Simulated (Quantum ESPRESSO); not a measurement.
# TiFe (Pm-3m) in Quantum ESPRESSO: further runs, part 2 of 2

Quantum ESPRESSO 7.5. Earlier steps stand in the parts before.

**3. Phonons, LDA, collinear spin, ferromagnetic start**

pw.in

```
&CONTROL
  calculation = 'scf'
  prefix = 'pwscf'
  outdir = './tmp'
  pseudo_dir = './pseudo'
  tprnfor = .true.
  tstress = .true.
  disk_io = 'low'
/
&SYSTEM
  ibrav = 0
  nat = 2
  ntyp = 2
  ecutwfc = 36
  ecutrho = 216
  nbnd = 24
  occupations = 'smearing'
  smearing = 'mv'
  degauss = 0.01469973
  nspin = 2
  starting_magnetization(1) = 0.1875
  starting_magnetization(2) = 0.0833
/
&ELECTRONS
  conv_thr = 4d-10
  electron_maxstep = 120
  mixing_beta = 0.3
/
ATOMIC_SPECIES
Fe    55.8450 Fe.LDA_PW-JTH.UPF
Ti    47.8670 Ti.LDA_PW-JTH.UPF
CELL_PARAMETERS angstrom
   2.9760000000    0.0000000000    0.0000000000
   0.0000000000    2.9760000000    0.0000000000
   0.0000000000    0.0000000000    2.9760000000
ATOMIC_POSITIONS crystal
Fe     0.0000000000    0.0000000000    0.0000000000
Ti     0.5000000000    0.5000000000    0.5000000000
K_POINTS automatic
9 9 9 0 0 0
```

relax.in

```
&CONTROL
  calculation = 'vc-relax'
  prefix = 'pwscf'
  outdir = './tmp'
  pseudo_dir = './pseudo'
  tprnfor = .true.
  tstress = .true.
  disk_io = 'low'
  nstep = 40
  forc_conv_thr = 0.0001
  etot_conv_thr = 1d-06
/
&SYSTEM
  ibrav = 0
  nat = 2
  ntyp = 2
  ecutwfc = 36
  ecutrho = 216
  nbnd = 24
  occupations = 'smearing'
  smearing = 'mv'
  degauss = 0.01469973
  nspin = 2
  starting_magnetization(1) = 0.1875
  starting_magnetization(2) = 0.0833
/
&ELECTRONS
  conv_thr = 4d-10
  electron_maxstep = 120
  mixing_beta = 0.3
/
&IONS
  ion_dynamics = 'bfgs'
/
&CELL
  cell_dynamics = 'bfgs'
  press = 0
  press_conv_thr = 0.2
/
ATOMIC_SPECIES
Fe    55.8450 Fe.LDA_PW-JTH.UPF
Ti    47.8670 Ti.LDA_PW-JTH.UPF
CELL_PARAMETERS angstrom
   2.9760000000    0.0000000000    0.0000000000
   0.0000000000    2.9760000000    0.0000000000
   0.0000000000    0.0000000000    2.9760000000
ATOMIC_POSITIONS crystal
Fe     0.0000000000    0.0000000000    0.0000000000
Ti     0.5000000000    0.5000000000    0.5000000000
K_POINTS automatic
9 9 9 0 0 0
```

scf2.in

```
&CONTROL
  calculation = 'scf'
  prefix = 'pwscf'
  outdir = './tmp'
  pseudo_dir = './pseudo'
  tprnfor = .true.
  tstress = .true.
  disk_io = 'low'
/
&SYSTEM
  ibrav = 0
  nat = 2
  ntyp = 2
  ecutwfc = 36
  ecutrho = 216
  nbnd = 24
  occupations = 'smearing'
  smearing = 'mv'
  degauss = 0.01469973
  nspin = 2
  starting_magnetization(1) = 0.1875
  starting_magnetization(2) = 0.0833
/
&ELECTRONS
  conv_thr = 1d-13
  electron_maxstep = 120
  mixing_beta = 0.3
  startingpot = 'file'
  startingwfc = 'file'
/
ATOMIC_SPECIES
Fe    55.8450 Fe.LDA_PW-JTH.UPF
Ti    47.8670 Ti.LDA_PW-JTH.UPF
CELL_PARAMETERS angstrom
   2.8760867550    0.0000000000    0.0000000000
   0.0000000000    2.8760867550    0.0000000000
   0.0000000000    0.0000000000    2.8760867550
ATOMIC_POSITIONS crystal
Fe     0.0000000000    0.0000000000    0.0000000000
Ti     0.5000000000    0.5000000000    0.5000000000
K_POINTS automatic
9 9 9 0 0 0
```

ph.in

```
phonons of TiFe
&INPUTPH
  prefix = 'pwscf'
  outdir = './tmp'
  tr2_ph = 1d-16
  fildyn = 'dyn'
  niter_ph = 60
  alpha_mix(1) = 0.4
/
0.0000000000 0.0000000000 0.0000000000
```

dynmat.in

```
&INPUT
  fildyn = 'dyn'
  asr = 'crystal'
  filout = 'dynmat.disp'
  fileig = 'dynmat.eig'
/
```

Potentials or basis: JTH 2.0 LDA.

Started as:

```console
$ OMP_NUM_THREADS=1 pw.x -in pw.in > pw.out
$ OMP_NUM_THREADS=1 pw.x -in relax.in > relax.out
$ OMP_NUM_THREADS=1 pw.x -in scf2.in > scf2.out
$ OMP_NUM_THREADS=1 ph.x -in ph.in > ph.out
$ OMP_NUM_THREADS=1 dynmat.x -in dynmat.in > dynmat.out
```

pw.out:

```text
This program is part of the open-source Quantum ESPRESSO suite
     for quantum simulation of materials; please cite
         "P. Giannozzi et al., J. Phys.:Condens. Matter 21 395502 (2009);
         "P. Giannozzi et al., J. Phys.:Condens. Matter 29 465901 (2017);
         "P. Giannozzi et al., J. Chem. Phys. 152 154105 (2020);
     in publications or presentations arising from this work. More details at

     file Fe.LDA_PW-JTH.UPF: wavefunction(s)  3S 3P 0P 0D renormalized
     file Ti.LDA_PW-JTH.UPF: wavefunction(s)  4S 3P 0P 3D 0D renormalized
     Message from routine setup:
     using ibrav=0 with symmetry is DISCOURAGED, use correct ibrav instead

     G-vector sticks info
     --------------------
     sticks:   dense  smooth     PW     G-vecs:    dense   smooth      PW
     Sum         553     357    121                 9627     5185     949

     Using Slab Decomposition

     bravais-lattice index     =            0
     lattice parameter (alat)  =       5.6238  a.u.
     unit-cell volume          =     177.8670 (a.u.)^3
     number of atoms/cell      =            2
     number of atomic types    =            2
     number of electrons       =        28.00
     number of Kohn-Sham states=           24
     kinetic-energy cutoff     =      36.0000  Ry
     charge density cutoff     =     216.0000  Ry
     scf convergence threshold =      4.0E-10
     mixing beta               =       0.3000
     number of iterations used =            8  plain     mixing
     Exchange-correlation= SLA PW NOGX NOGC
[... 323 lines left out ...]

 ------ SPIN UP ------------

          k = 0.0000 0.0000 0.0000 (   619 PWs)   bands (ev):

   -68.5347 -38.7674 -34.9777 -34.9777 -34.9777 -15.1796 -15.1796 -15.1796
    10.2060  13.9077  13.9077  16.6078  16.6078  16.6078  18.7629  18.7629
    20.6587  20.6587  20.6587  26.9628  26.9628  26.9628  33.6463  33.6463
[... 201 lines left out ...]
   -68.5261 -38.6711 -35.0129 -35.0129 -35.0124 -15.4174 -15.4174 -15.4171
    15.2761  15.4610  15.4610  15.7506  15.7506  15.7600  17.6658  17.6658
    20.7894  20.7894  25.0779  25.9475  26.3114  26.3114  28.3843  28.3843

 ------ SPIN DOWN ----------

          k = 0.0000 0.0000 0.0000 (   619 PWs)   bands (ev):

   -68.5348 -38.7673 -34.9779 -34.9779 -34.9779 -15.1795 -15.1795 -15.1795
    10.2061  13.9076  13.9076  16.6077  16.6077  16.6077  18.7628  18.7628
    20.6587  20.6587  20.6587  26.9629  26.9629  26.9629  33.6464  33.6464
[... 201 lines left out ...]
   -68.5262 -38.6711 -35.0130 -35.0130 -35.0125 -15.4174 -15.4174 -15.4170
    15.2761  15.4610  15.4610  15.7506  15.7506  15.7601  17.6656  17.6656
    20.7894  20.7894  25.0779  25.9475  26.3114  26.3114  28.3843  28.3843

     the Fermi energy is    17.5093 ev

!    total energy              =    -504.82956247 Ry
     total all-electron energy =      -504.829562 Ry
     estimated scf accuracy    <          7.4E-11 Ry
     smearing contrib. (-TS)   =      -0.00008850 Ry
     internal energy E=F+TS    =    -504.82947397 Ry

     The total energy is F=E-TS. E is the sum of the following terms:
     one-electron contribution =    -157.06884225 Ry
     hartree contribution      =      73.30688745 Ry
     xc contribution           =     -38.92964201 Ry
     ewald contribution        =    -256.56246738 Ry
     one-center paw contrib.   =    -125.57540978 Ry

     total magnetization       =    -0.00 Bohr mag/cell
     absolute magnetization    =     0.00 Bohr mag/cell

     convergence has been achieved in  21 iterations

     Forces acting on atoms (cartesian axes, Ry/au):

     atom    1 type  1   force =     0.00000000    0.00000000    0.00000000
     atom    2 type  2   force =     0.00000000    0.00000000    0.00000000

     Total force =     0.000000     Total SCF correction =     0.000000

     Computing stress (Cartesian axis) and pressure

          total   stress  (Ry/bohr**3)                   (kbar)     P=     -200.25
  -0.00136126   0.00000000   0.00000000         -200.25        0.00        0.00
   0.00000000  -0.00136126   0.00000000            0.00     -200.25        0.00
   0.00000000   0.00000000  -0.00136126            0.00        0.00     -200.25

=------------------------------------------------------------------------------=
   JOB DONE.
=------------------------------------------------------------------------------=
```

scf2.out:

```text
This program is part of the open-source Quantum ESPRESSO suite
     for quantum simulation of materials; please cite
         "P. Giannozzi et al., J. Phys.:Condens. Matter 21 395502 (2009);
         "P. Giannozzi et al., J. Phys.:Condens. Matter 29 465901 (2017);
         "P. Giannozzi et al., J. Chem. Phys. 152 154105 (2020);
[... 641 lines left out ...]
   0.00000000  -0.00004879   0.00000000            0.00       -7.18        0.00
   0.00000000   0.00000000  -0.00004879            0.00        0.00       -7.18

=------------------------------------------------------------------------------=
   JOB DONE.
=------------------------------------------------------------------------------=
```

What came out:

```yaml
Free_energy: -6868.6857 eV
Band_gap_on_the_k_mesh: none (metal or under the smearing width)
Net_moment: 0.00 μB per cell
Absolute_moment: 0.00 μB per cell
Valence_electrons_inside_the_program's_atomic_spheres: Fe 14.76; Ti 10.03
Highest_phonon_frequency_at_Γ: 258 cm⁻¹
```

Phonon frequencies in cm⁻¹ (negative: imaginary):
```csv
q point,frequencies
"(0.000, 0.000, 0.000)",-4 -4 -4 258 258 258
```

Optical modes at Γ, degenerate ones joined:
```tsv
cm⁻¹	components	symmetry	active in
258	3	T1u	IR
```

Caveat: the mesh is thin for the phonons of a metal; the cutoff is too short for stress, so the log's stress isn't used; the cutoff is low for these files, which shifts pressure and relaxed volume; the starting moments collapsed, and a magnetic state may lie lower; the cutoff lies well under what these potentials need, so the values aren't converged.
